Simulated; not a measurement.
input.yaml

```yaml
crystal:
  lattice:
    - [2.0054831941, 1.157866262, 6.6128396734]
    - [-2.0054831941, 1.157866262, 6.6128396734]
    - [0.0, -2.3157325239, 6.6128396734]
  atoms:
    - { symbol: Te, position: [0.6005213527, 0.6005213527, 0.6005213527] }
    - { symbol: Te, position: [0.3994786473, 0.3994786473, 0.3994786473] }
    - { symbol: Pt, position: [0.8707139632, 0.8707139632, 0.8707139632] }
    - { symbol: Pt, position: [0.1292860368, 0.1292860368, 0.1292860368] }
basis:
  ecutwfc: 420
kpoints:
  mp_grid: { grid: [12, 12, 12] }
hamiltonian:
  xc: pbe
  dispersion: d3bj
scf:
  occupations: { method: gaussian, width: 0.1 }
output:
  forces: true
  stress: true
  eigenvalues: true
relax:
  adjacent_minimum: "off"
  f_tol: 0.01
  max_steps: 30
  cell: { stress_tol: 0.1, fix: [volume] }
```

Run as
```bash
dft run input.yaml --threads 1 --pin off --max-ram 2560MiB --backend cpu --events-out ev --progress --plain --runs-dir out
```

Method: DFT PBE+D3(BJ), scalar-relativistic, plane waves, PAW.

Part of what the program printed, abridged:

```
Pseudopotentials: kind: paw
Pseudopotential: Te, paw, valence charge 16, recommended cutoff 420 eV (normal)
Pseudopotential: Pt, paw, valence charge 18, recommended cutoff 420 eV (normal)
Functional definition: PBE
Crystal: 4 atoms, lattice volume = 92.133 Å³
Basis set: ecut = 420 eV, 1787 PW (Γ), FFT grids on a1−a3, a2−a3, a3, exchange–correlation on 54×54×96 points (8 copies of the dense FFT grid, shifted against one another)
Bands: 41, of which v1, the nominal top of the filled ones, is band 34 counted from 1 (33 counted from 0)
Symmetry: 12 space group operations
Space group: R-3m (ITA 166), of the structure as read, at distance tolerance 4.5e-5 Å
k-points: 189 of 1728
Initial density: superposition of atomic densities (neutral atoms: chi_scale 0, normalization atom), corrected by the library's trained network
Initial wavefunctions: pseudopotential atomic-orbital guess
Functional: x = pbe(κ = 0.804, μ = 0.21951497), c = pbe(β = 0.06672455)
SCF iter   1: F=—  HF=-39009.550173 eV  |F-HF|=—  |Δ(HF+E_count)|=         —  Δρ=4.02e-3  dr2=1.42e-2  ethr=1.77e-3  ⟨swp⟩=6.6  Hψ=30835  notcnv=0  defer=30
SCF iter   2: F=—  HF=-39009.551162 eV  |F-HF|=—  |Δ(HF+E_count)|=   9.89e-4  Δρ=2.18e-3  dr2=5.33e-3  ethr=2.09e-5  ⟨swp⟩=2.0  Hψ=14819  notcnv=0  defer=123
SCF iter   3: F=—  HF=-39009.549778 eV  |F-HF|=—  |Δ(HF+E_count)|=   1.38e-3  Δρ=5.27e-4  dr2=3.32e-4  ethr=7.83e-6  ⟨swp⟩=2.0  Hψ=12235  notcnv=0  defer=123
SCF iter   4: F=—  HF=-39009.549713 eV  |F-HF|=—  |Δ(HF+E_count)|=   6.51e-5  Δρ=1.11e-4  dr2=1.19e-5  ethr=4.88e-7  ⟨swp⟩=2.0  Hψ=12235  notcnv=0  defer=123
SCF iter   5: F=—  HF=-39009.549724 eV  |F-HF|=—  |Δ(HF+E_count)|=   1.10e-5  Δρ=2.94e-5  dr2=7.16e-7  ethr=1.75e-8  ⟨swp⟩=2.0  Hψ=9999  notcnv=0  defer=123
SCF iter   6: F=-39009.549724 eV  HF=-39009.549724 eV  |F-HF|=7.01e-9  |Δ(HF+E_count)|=   1.04e-8  Δρ=7.09e-6  dr2=3.10e-8  ethr=1.47e-10  ⟨swp⟩=10.0  Hψ=38026  notcnv=0
SCF 1 converged in 6 iterations: F = -39009.549724 eV  dr2 = 3.10e-8
relax step   1: F+E_penalty+E_count = -39009.54972380 eV  Δ(F+E_penalty+E_count) = +0.000e0 eV  max|allowed force component| = 3.086e-1 eV/Å  Δτ_max = 0.0000 Å  P = -3.553 GPa  Ω = 92.133 Å³  fix = [volume]  reactions: volume -3.553 GPa (6 SCF iters, dr2 threshold 1.00e-7 eV, accepted)
Basis set: ecut = 420 eV, 1799 PW (Γ), FFT grids on a1−a3, a2−a3, a3, exchange–correlation on 54×54×96 points (8 copies of the dense FFT grid, shifted against one another)
Initial density: handed on by an earlier stage of this run
Initial wavefunctions: those handed on with the density
SCF iter   1: F=—  HF=-39009.370339 eV  |F-HF|=—  |Δ(HF+E_count)|=         —  Δρ=1.32e-2  dr2=6.12e-2  ethr=9.05e-5  ⟨swp⟩=1.7  Hψ=40054  notcnv=0
SCF iter   2: F=—  HF=-39009.373444 eV  |F-HF|=—  |Δ(HF+E_count)|=   3.11e-3  Δρ=4.51e-3  dr2=3.34e-2  ethr=9.01e-5  ⟨swp⟩=2.0  Hψ=14536  notcnv=0
SCF iter   3: F=—  HF=-39009.363026 eV  |F-HF|=—  |Δ(HF+E_count)|=   1.04e-2  Δρ=1.44e-3  dr2=2.27e-3  ethr=4.91e-5  ⟨swp⟩=2.0  Hψ=13462  notcnv=0
SCF iter   4: F=—  HF=-39009.362429 eV  |F-HF|=—  |Δ(HF+E_count)|=   5.97e-4  Δρ=2.91e-4  dr2=6.51e-5  ethr=3.35e-6  ⟨swp⟩=2.0  Hψ=11643  notcnv=0
SCF iter   5: F=—  HF=-39009.362418 eV  |F-HF|=—  |Δ(HF+E_count)|=   1.17e-5  Δρ=6.23e-5  dr2=2.89e-6  ethr=9.57e-8  ⟨swp⟩=2.0  Hψ=12688  notcnv=0
SCF iter   6: F=-39009.362419 eV  HF=-39009.362419 eV  |F-HF|=1.98e-7  |Δ(HF+E_count)|=   8.86e-7  Δρ=1.63e-5  dr2=1.59e-7  ethr=5.88e-10  ⟨swp⟩=7.2  Hψ=36491  notcnv=0
SCF 2 converged in 6 iterations: F = -39009.362419 eV  dr2 = 1.59e-7
relax step   2: F+E_penalty+E_count = -39009.36241870 eV  Δ(F+E_penalty+E_count) = +1.873e-1 eV  max|allowed force component| = 1.224e0 eV/Å  Δτ_max = 0.1782 Å  P = +4.798 GPa  Ω = 92.133 Å³  energy of the carried Pulay correction = +8.738e-18 eV  fix = [volume]  (6 SCF iters, dr2 threshold 4.00e-7 eV, rejected (line search))
SCF iter   1: F=—  HF=-39009.567331 eV  |F-HF|=—  |Δ(HF+E_count)|=         —  Δρ=1.10e-2  dr2=4.29e-2  ethr=6.13e-5  ⟨swp⟩=1.4  Hψ=35618  notcnv=0
SCF iter   2: F=—  HF=-39009.571694 eV  |F-HF|=—  |Δ(HF+E_count)|=   4.36e-3  Δρ=4.20e-3  dr2=2.75e-2  ethr=6.13e-5  ⟨swp⟩=2.1  Hψ=15000  notcnv=0
SCF iter   3: F=—  HF=-39009.563320 eV  |F-HF|=—  |Δ(HF+E_count)|=   8.37e-3  Δρ=1.36e-3  dr2=2.04e-3  ethr=4.04e-5  ⟨swp⟩=2.0  Hψ=13196  notcnv=0
SCF iter   4: F=—  HF=-39009.562815 eV  |F-HF|=—  |Δ(HF+E_count)|=   5.05e-4  Δρ=2.61e-4  dr2=5.84e-5  ethr=3.00e-6  ⟨swp⟩=2.0  Hψ=10358  notcnv=0
SCF iter   5: F=—  HF=-39009.562805 eV  |F-HF|=—  |Δ(HF+E_count)|=   1.02e-5  Δρ=5.53e-5  dr2=2.26e-6  ethr=8.58e-8  ⟨swp⟩=2.0  Hψ=12818  notcnv=0
SCF iter   6: F=—  HF=-39009.562807 eV  |F-HF|=—  |Δ(HF+E_count)|=   2.23e-6  Δρ=1.36e-5  dr2=1.08e-7  ethr=3.32e-9  ⟨swp⟩=2.0  Hψ=12644  notcnv=0
SCF iter   7: F=—  HF=-39009.562807 eV  |F-HF|=—  |Δ(HF+E_count)|=   1.28e-7  Δρ=3.41e-6  dr2=8.86e-9  ethr=1.58e-10  ⟨swp⟩=2.0  Hψ=12545  notcnv=0
SCF iter   8: F=—  HF=-39009.562807 eV  |F-HF|=—  |Δ(HF+E_count)|=   7.05e-9  Δρ=6.60e-7  dr2=3.21e-10  ethr=1.30e-11  ⟨swp⟩=2.0  Hψ=11133  notcnv=0
SCF iter   9: F=-39009.562807 eV  HF=-39009.562807 eV  |F-HF|=0.00e0  |Δ(HF+E_count)|=  7.28e-11  Δρ=1.67e-7  dr2=1.93e-11  ethr=1.00e-12  ⟨swp⟩=5.5  Hψ=27826  notcnv=0
SCF 3 converged in 9 iterations: F = -39009.562807 eV  dr2 = 1.93e-11
relax step   3: F+E_penalty+E_count = -39009.56280737 eV  Δ(F+E_penalty+E_count) = -1.308e-2 eV  max|allowed force component| = 4.558e-2 eV/Å  Δτ_max = 0.0317 Å  P = -2.176 GPa  Ω = 92.133 Å³  energy of the carried Pulay correction = +1.748e-17 eV  fix = [volume]  reactions: volume -2.176 GPa (9 SCF iters, accepted)
SCF iter   1: F=—  HF=-39009.563113 eV  |F-HF|=—  |Δ(HF+E_count)|=         —  Δρ=2.00e-4  dr2=2.38e-5  ethr=8.86e-8  ⟨swp⟩=3.0  Hψ=37442  notcnv=0
SCF iter   2: F=—  HF=-39009.563114 eV  |F-HF|=—  |Δ(HF+E_count)|=   8.37e-7  Δρ=5.70e-5  dr2=4.60e-6  ethr=3.50e-8  ⟨swp⟩=3.0  Hψ=14068  notcnv=0
SCF iter   3: F=—  HF=-39009.563113 eV  |F-HF|=—  |Δ(HF+E_count)|=   9.97e-7  Δρ=2.07e-5  dr2=5.79e-7  ethr=6.77e-9  ⟨swp⟩=2.0  Hψ=13016  notcnv=0
SCF iter   4: F=-39009.563113 eV  HF=-39009.563113 eV  |F-HF|=1.22e-8  |Δ(HF+E_count)|=   1.59e-7  Δρ=3.91e-6  dr2=1.53e-8  ethr=1.91e-10  ⟨swp⟩=6.4  Hψ=32712  notcnv=0
SCF 4 converged in 4 iterations: F = -39009.563113 eV  dr2 = 1.53e-8
relax step   4: F+E_penalty+E_count = -39009.56311259 eV  Δ(F+E_penalty+E_count) = -3.052e-4 eV  max|allowed force component| = 2.785e-2 eV/Å  Δτ_max = 0.0037 Å  P = -1.972 GPa  Ω = 92.133 Å³  fix = [volume]  reactions: volume -1.972 GPa (4 SCF iters, dr2 threshold 1.30e-7 eV, accepted)
SCF iter   1: F=—  HF=-39009.563171 eV  |F-HF|=—  |Δ(HF+E_count)|=         —  Δρ=3.02e-4  dr2=2.39e-5  ethr=3.56e-8  ⟨swp⟩=3.0  Hψ=36614  notcnv=0
SCF iter   2: F=—  HF=-39009.563174 eV  |F-HF|=—  |Δ(HF+E_count)|=   3.07e-6  Δρ=1.02e-4  dr2=1.48e-5  ethr=3.51e-8  ⟨swp⟩=2.0  Hψ=13751  notcnv=0
SCF iter   3: F=—  HF=-39009.563170 eV  |F-HF|=—  |Δ(HF+E_count)|=   4.59e-6  Δρ=3.32e-5  dr2=1.19e-6  ethr=2.18e-8  ⟨swp⟩=2.0  Hψ=13231  notcnv=0
SCF iter   4: F=-39009.563169 eV  HF=-39009.563169 eV  |F-HF|=2.34e-8  |Δ(HF+E_count)|=   3.28e-7  Δρ=6.19e-6  dr2=3.22e-8  ethr=7.13e-11  ⟨swp⟩=4.0  Hψ=33203  notcnv=0
SCF 5 converged in 4 iterations: F = -39009.563169 eV  dr2 = 3.22e-8
relax step   5: F+E_penalty+E_count = -39009.56316938 eV  Δ(F+E_penalty+E_count) = -5.680e-5 eV  max|allowed force component| = 1.449e-3 eV/Å  Δτ_max = 0.0021 Å  P = -1.966 GPa  Ω = 92.133 Å³  fix = [volume]  reactions: volume -1.966 GPa (4 SCF iters, dr2 threshold 4.85e-8 eV, accepted)
Initial wavefunctions: pseudopotential atomic-orbital guess (no wavefunctions were taken with the density)
SCF iter   1: F=—  HF=-39009.563024 eV  |F-HF|=—  |Δ(HF+E_count)|=         —  Δρ=1.03e-4  dr2=2.68e-7  ethr=1.80e-7  ⟨swp⟩=4.0  Hψ=50271  notcnv=0
SCF iter   2: F=—  HF=-39009.563136 eV  |F-HF|=—  |Δ(HF+E_count)|=   1.12e-4  Δρ=6.60e-6  dr2=4.29e-8  ethr=3.95e-10  ⟨swp⟩=2.3  Hψ=13964  notcnv=0
SCF iter   3: F=—  HF=-39009.563136 eV  |F-HF|=—  |Δ(HF+E_count)|=   2.69e-8  Δρ=3.47e-6  dr2=1.43e-8  ethr=6.31e-11  ⟨swp⟩=2.0  Hψ=13777  notcnv=0
SCF iter   4: F=—  HF=-39009.563136 eV  |F-HF|=—  |Δ(HF+E_count)|=   1.07e-8  Δρ=1.08e-6  dr2=1.11e-9  ethr=2.10e-11  ⟨swp⟩=2.0  Hψ=10331  notcnv=0
SCF iter   5: F=-39009.563136 eV  HF=-39009.563136 eV  |F-HF|=7.28e-12  |Δ(HF+E_count)|=  5.82e-10  Δρ=2.14e-7  dr2=4.52e-11  ethr=1.00e-12  ⟨swp⟩=3.9  Hψ=35011  notcnv=0
SCF 6 converged in 5 iterations: F = -39009.563136 eV  dr2 = 4.52e-11
SCF converged after 5 iterations
Free energy (F): -39009.563136 eV
Harris-Foulkes:  -39009.563136 eV  (|F-HF|=7.28e-12)
Internal energy: -39009.554789 eV  (E = F + TS)
E sigma→0 (E₀):  -39009.558963 eV
Entropy (-TS):   -0.008346 eV (-2.087 meV/atom)
Fermi energy:    14.217993 eV
--- Per-component energies (eV) ---
  E_band       = -943.687229
  E_kinetic    = 1639.575447
  E_local      = -6994.192115  (includes V_loc(G=0)·N_el)
  E_nonlocal   = -221.481130
  E_hartree    = 3393.712462
  E_xc         = -773.358596
  E_vxc        = -815.632361  (∫ρ·V_xc dr)
  E_paw        = -28234.022985  (= ΣΔE_a)
  E_vpaw       = -1339.382112  (= ΣTr[D̂ρ^β])
  E_aug_tail   = 0.000019  (compensation charges beyond the density's cutoff)
  E_ewald      = -7817.497273
  E_disp       = -2.290618  (pairwise vdW)
  E_smearing   = -0.008346  (= −TS)
--- Forces (eV/Å), atoms counted from 1 ---
  atom   1  Te     0.00000000     0.00000000     0.00093521
  atom   2  Te     0.00000000     0.00000000    -0.00093521
  atom   3  Pt     0.00000000     0.00000000    -0.00149310
  atom   4  Pt     0.00000000     0.00000000     0.00149310
--- Stress (GPa, compression-positive) ---
       -1.966103       0.000000       0.000000
        0.000000      -1.966103       0.000000
        0.000000       0.000000      -1.964578
  P = ⅓ Tr σ = -1.9656 GPa (-19.656 kbar)
--- Band table (eV; the first three rows and the last of 189) ---
  k-point 0: bands = ["-84.1003", "-84.0803", "-38.4450", "-38.4450", "-38.3209", "-38.3209", "-38.2745", "-38.1796", "-23.1074", "-23.1074", "-23.1037", "-23.1037", "-23.0836", "-23.0836", "-23.0807", "-23.0807", "-23.0752", "-23.0739", "1.0449", "2.5882", "7.5522", "8.9002", "8.9002", "9.5732", "9.5732", "9.9969", "11.2783", "11.2783", "12.3394", "12.3394", "12.5437", "14.8450", "14.8450", "15.0266", "15.4600", "16.9980", "16.9980", "18.8817", "20.3656", "20.5821", "20.5821"]
  k-point 1: bands = ["-84.1000", "-84.0806", "-38.4460", "-38.4450", "-38.3285", "-38.3200", "-38.2671", "-38.1798", "-23.1074", "-23.1072", "-23.1037", "-23.1034", "-23.0837", "-23.0836", "-23.0808", "-23.0805", "-23.0751", "-23.0737", "1.1146", "2.6113", "7.6287", "8.9135", "8.9432", "9.4699", "9.6627", "10.0264", "11.0659", "11.1683", "12.3318", "12.3552", "12.5931", "14.0384", "14.8086", "15.3821", "15.9400", "16.4423", "16.8088", "19.1941", "20.1197", "20.5151", "20.7712"]
  k-point 2: bands = ["-84.0991", "-84.0815", "-38.4487", "-38.4448", "-38.3438", "-38.3176", "-38.2525", "-38.1804", "-23.1074", "-23.1068", "-23.1040", "-23.1028", "-23.0841", "-23.0838", "-23.0811", "-23.0801", "-23.0747", "-23.0732", "1.3140", "2.6794", "7.8210", "8.9383", "8.9642", "9.3034", "9.9139", "10.0528", "10.8136", "10.9162", "12.2713", "12.3274", "12.5854", "13.2138", "14.7186", "14.9005", "15.6893", "16.3497", "16.8243", "19.3726", "19.8917", "20.4676", "21.2341"]
  k-point 188: bands = ["-84.1003", "-84.0803", "-38.4450", "-38.4450", "-38.3210", "-38.3210", "-38.2745", "-38.1797", "-23.1075", "-23.1075", "-23.1036", "-23.1036", "-23.0840", "-23.0840", "-23.0803", "-23.0803", "-23.0761", "-23.0730", "1.5782", "1.7760", "8.9198", "8.9297", "8.9297", "9.4930", "9.5076", "9.5076", "11.2911", "11.2911", "12.3568", "12.3568", "12.5861", "12.6383", "15.4363", "15.4363", "16.0816", "16.0816", "17.6885", "18.7374", "19.0177", "21.0066", "21.0066"]
--- Relaxed structure (5 steps of the walk, 4 accepted, 1 SCFs on fresh bases) ---
  F+E_penalty+E_count = -39009.56313575 eV   max|allowed force component| = 1.493e-3 eV/Å   (the final SCF, on the basis selected at the relaxed cell)
  cell:  # Å, volume = 92.1333 Å³
    - [1.99646490, 1.15265955, 6.67271667]
    - [-1.99646490, 1.15265955, 6.67271667]
    - [0.0, -2.30531910, 6.67271667]
  atoms:
    - { symbol: Te, position: [0.59874110, 0.59874110, 0.59874110] }
    - { symbol: Te, position: [0.40125889, 0.40125889, 0.40125889] }
    - { symbol: Pt, position: [0.87019237, 0.87019237, 0.87019237] }
    - { symbol: Pt, position: [0.12980762, 0.12980762, 0.12980762] }
```

The relaxation met its thresholds.

Spin–orbit coupling is left out, which can shift energies with elements as heavy as these.

Cost: the PBE+D3(BJ) fixed-volume relaxation behind this (4 atoms in its input) needed 3 min of wall time on one thread (processor not recorded). The program was a development build.
